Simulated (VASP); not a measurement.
# BaO (P6_3/mmc) in VASP: Born charges and dielectric tensor with LDA

Aim: the Born charges and dielectric tensor of BaO with LDA.

Program: VASP 6.6.1. These are calculated values, not measurements. Logs are shortened: lines on timing, memory, paths and dates and some standing lists are left out, and cuts for length are marked.

### Step 1. The structure

The structure is hexagonal, space group P6_3/mmc (No. 194). Conventional cell: a = 3.741 Å, b = 3.741 Å, c = 6.519 Å, α = 90.00°, β = 90.00°, γ = 120.00°. Ba (site symmetry -6m2) has 6 O at 2.71 Å as nearest neighbours. O (site symmetry -3m) has 6 Ba at 2.71 Å as nearest neighbours.

The cell comes from a database or a generator and needn't be the stable form of this composition.

### Step 2. Born charges and dielectric tensor, LDA

File INCAR:

```
PREC = Accurate ; ENCUT = 600
EDIFF = 1E-8 ; ISMEAR = 0
SIGMA = 0.02 ; LREAL = F
LASPH = T ; NELM = 60
ALGO = Normal ; ISIF = 2
LWAVE = F ; LCHARG = F
LEPSILON = T ; IBRION = 8
NSW = 1
```

File KPOINTS:

```
regular mesh
0
Gamma
  3 3 2
```

File POSCAR:

```
BaO
1.0
    3.7406700000      0.0000000000      0.0000000000
   -1.8703300000      3.2395100000      0.0000000000
    0.0000000000      0.0000000000      6.5194200000
Ba O
2 2
Direct
    0.3333300000      0.6666700000      0.2500000000
    0.6666700000      0.3333300000      0.7500000000
    0.0000000000      0.0000000000      0.5000000000
    0.0000000000      0.0000000000      1.0000000000
```

Potentials or basis: VASP PAW LDA potentials, release 64 (Ba_sv, O).

The run is started by

```sh
> cat potpaw_LDA.64/Ba_sv/POTCAR potpaw_LDA.64/O/POTCAR > POTCAR
> mpirun -np 1 vasp_std > vasp.out
```

OUTCAR:

```text
PREC = Accurate
   ENCUT = 600
   EDIFF = 1E-8
   ISMEAR = 0
   LREAL = F
   LASPH = T
   NELM = 60
   ISIF = 2
   LEPSILON = T
   IBRION = 8
   NSW = 1

 ion  position               nearest neighbor table
   1  0.333  0.667  0.250-   3 2.71   4 2.71   3 2.71   4 2.71   3 2.71   4 2.71   2 3.91   2 3.91
                             2 3.91   2 3.91   2 3.91   2 3.91
   2  0.667  0.333  0.750-   3 2.71   4 2.71   3 2.71   4 2.71   3 2.71   4 2.71   1 3.91   1 3.91
                             1 3.91   1 3.91   1 3.91   1 3.91
   3  0.000  0.000  0.500-   1 2.71   2 2.71   1 2.71   2 2.71   2 2.71   1 2.71
   4  0.000  0.000  0.000-   1 2.71   2 2.71   1 2.71   2 2.71   2 2.71   1 2.71

  LATTYP: Found a hexagonal cell.
 ALAT       =     3.7406700000
 C/A-ratio  =     1.7428482063

  Lattice vectors:

 A1 = (   3.7406700000,   0.0000000000,   0.0000000000)
 A2 = (  -1.8703300000,   3.2395100000,   0.0000000000)
 A3 = (   0.0000000000,   0.0000000000,   6.5194200000)

Analysis of symmetry for initial positions (statically):
=====================================================================
 Subroutine PRICEL returns:
 Original cell was already a primitive cell.

 Routine SETGRP: Setting up the symmetry group for a
 hexagonal supercell.

 Subroutine GETGRP returns: Found  8 space group operations
 (whereof  4 operations were pure point group operations)
 out of a pool of 24 trial point group operations.

The static configuration has the point symmetry C_2h.
 The point group associated with its full space group is D_2h.

Analysis of symmetry for dynamics (positions and initial velocities):
=====================================================================
 Subroutine PRICEL returns:
 Original cell was already a primitive cell.

 Routine SETGRP: Setting up the symmetry group for a
[... 446 lines left out ...]
 ion    1
    1     2.38617     0.00010     0.00000
    2     0.00010     2.38627     0.00000
    3     0.00000     0.00000     3.18411
 ion    2
    1     2.38617     0.00010     0.00000
    2     0.00010     2.38627     0.00000
    3     0.00000     0.00000     3.18411
 ion    3
    1    -2.38617    -0.00010    -0.00027
    2    -0.00010    -2.38627     0.00015
    3     0.00002    -0.00001    -3.18411
 ion    4
    1    -2.38617    -0.00010     0.00027
    2    -0.00010    -2.38627    -0.00015
    3    -0.00002     0.00001    -3.18411

 INTERNAL STRAIN TENSOR FOR ION    4 for displacements in x,y,z  (eV/Angst):
          X           Y           Z          XY          YZ          ZX
  --------------------------------------------------------------------------------
  x     0.00000     0.00000     0.00000     0.00000     0.00000     0.00000
  y     0.00000     0.00000     0.00000     0.00000     0.00000     0.00000
  z     0.00000     0.00000     0.00000     0.00000     0.00000     0.00000

 SECOND DERIVATIVES (NOT SYMMETRIZED)
 ------------------------------------
               1X          1Y          1Z          2X          2Y          2Z          3X          3Y          3Z          4X          4Y          4Z
  1X    -3.532763    0.004855    0.000000    0.573130    0.004875    0.000000    1.479816   -0.004865   -0.000667    1.479816   -0.004865    0.000667
  1Y     0.004855   -3.527138    0.000000    0.004875    0.578756    0.000000   -0.004865    1.474191    0.000385   -0.004865    1.474191   -0.000385
  1Z     0.000000    0.000000   -8.540291   -0.000000    0.000000    7.075004   -0.000086    0.000049    0.732644    0.000086   -0.000049    0.732644
  2X     0.573130    0.004875    0.000000   -3.532763    0.004855    0.000000    1.479816   -0.004865   -0.000667    1.479816   -0.004865    0.000667
  2Y     0.004875    0.578756    0.000000    0.004855   -3.527138    0.000000   -0.004865    1.474191    0.000385   -0.004865    1.474191   -0.000385
  2Z    -0.000000    0.000000    7.075004    0.000000    0.000000   -8.540291   -0.000086    0.000049    0.732644    0.000086   -0.000049    0.732644
  3X     1.491115   -0.001975   -0.000124    1.491115   -0.001975   -0.000124   -2.491855    0.002477    0.000861   -0.490374    0.001473   -0.000612
  3Y    -0.001975    1.488827    0.000072   -0.001975    1.488827    0.000072    0.002477   -2.488983   -0.000497    0.001473   -0.488671    0.000353
  3Z    -0.005653    0.003264    0.728754   -0.005653    0.003264    0.728754    0.005720   -0.003302   -6.384039    0.005586   -0.003225    4.926531
  4X     1.491115   -0.001975    0.000124    1.491115   -0.001975    0.000124   -0.490374    0.001473    0.000612   -2.491855    0.002477   -0.000861
  4Y    -0.001975    1.488827   -0.000072   -0.001975    1.488827   -0.000072    0.001473   -0.488671   -0.000353    0.002477   -2.488983    0.000497
  4Z     0.005653   -0.003264    0.728754    0.005653   -0.003264    0.728754   -0.005586    0.003225    4.926531   -0.005720    0.003302   -6.384039

 Eigenvectors and eigenvalues of the dynamical matrix
 ----------------------------------------------------

   1 f  =   13.144169 THz    82.587248 2PiTHz  438.442276 cm-1    54.359890 meV
             X         Y         Z           dx          dy          dz
     -0.000015  2.159684  1.629855    -0.000192    0.000111   -0.000000
      1.870355  1.079826  4.889565    -0.000192    0.000111    0.000000
      0.000000  0.000000  3.259710     0.000566   -0.000327   -0.707106
      0.000000  0.000000  0.000000     0.000566   -0.000327    0.707106
[... 71 lines left out ...]
  12 f/i=    0.011941 THz     0.075025 2PiTHz    0.398295 cm-1     0.049382 meV
             X         Y         Z           dx          dy          dz
     -0.000015  2.159684  1.629855     0.334791    0.579871   -0.000000
      1.870355  1.079826  4.889565     0.334791    0.579871   -0.000000
      0.000000  0.000000  3.259710     0.113650    0.196846    0.000000
      0.000000  0.000000  0.000000     0.113650    0.196846   -0.000000

--------------------------------------------------------------------------------------------------------

 MACROSCOPIC STATIC DIELECTRIC TENSOR IONIC CONTRIBUTION
 ------------------------------------------------------
           8.779500     0.020930     0.000000
           0.020930     8.803623    -0.000000
           0.000000    -0.000000    31.780738
 ------------------------------------------------------

 ELASTIC MODULI CONTR FROM IONIC RELAXATION (kBar)
 Direction    XX          YY          ZZ          XY          YZ          ZX
 --------------------------------------------------------------------------------
 XX          -1.5677      1.5644     -0.0013     -0.1265      0.0000     -0.0000
 YY           1.5644     -1.5611      0.0012      0.1322     -0.0000      0.0000
 ZZ          -0.0013      0.0012     -0.0000      0.0022     -0.0000      0.0000
 XY          -0.1265      0.1322      0.0022     -1.3244      0.0000     -0.0000
 YZ           0.0000     -0.0000     -0.0000      0.0000     -0.0007      0.0013
 ZX          -0.0000      0.0000      0.0000     -0.0000      0.0013     -0.0022
 --------------------------------------------------------------------------------

 PIEZOELECTRIC TENSOR IONIC CONTR  for field in x, y, z        (C/m^2)
          XX          YY          ZZ          XY          YZ          ZX
  --------------------------------------------------------------------------------
  x     0.00000    -0.00000     0.00000    -0.00000     0.00000    -0.00000
  y    -0.00000    -0.00000     0.00000    -0.00000    -0.00000     0.00000
  z    -0.00000     0.00000     0.00000    -0.00000     0.00000    -0.00000
```

Wall time 3.3 min (1 thread of Intel Xeon 6975P-C (Granite Rapids), shared host); peak memory 0.27 GiB.

Results:

```
Band gap on the k mesh                                  : 2.58 eV, indirect (least direct gap 2.71 eV)
Electronic dielectric tensor (diagonal)                 : 4.46, 4.46, 5.76
Born charges (mean of the diagonal)                     : Ba +2.65; O -2.65 e
Highest phonon frequency at Γ, LO-TO splitting left out : 438 cm⁻¹
```

Phonon frequencies in cm⁻¹ (negative: imaginary):
| q point | frequencies |
| --- | --- |
| (0.000, 0.000, 0.000) | 0 0 0 90 90 166 176 184 184 237 238 438 |

Electronic dielectric tensor:
```
4.46 0.00 0.00
0.00 4.46 0.00
0.00 0.00 5.76
```

Born effective charge tensors (e):
atom 1, Ba
```
2.39 0.00 0.00
0.00 2.39 0.00
0.00 0.00 3.18
```
atom 2, Ba
```
2.39 0.00 0.00
0.00 2.39 0.00
0.00 0.00 3.18
```
atom 3, O
```
-2.39  0.00  0.00
 0.00 -2.39  0.00
 0.00  0.00 -3.18
```
atom 4, O
```
-2.39  0.00  0.00
 0.00 -2.39  0.00
 0.00  0.00 -3.18
```

Caveat: the k mesh is coarse (spacing up to 0.65 Å⁻¹), so the values aren't converged; spin-orbit coupling is left out, which moves the levels of the heavy elements; an odd mesh through Γ misses points on the zone boundary, where band edges often lie.
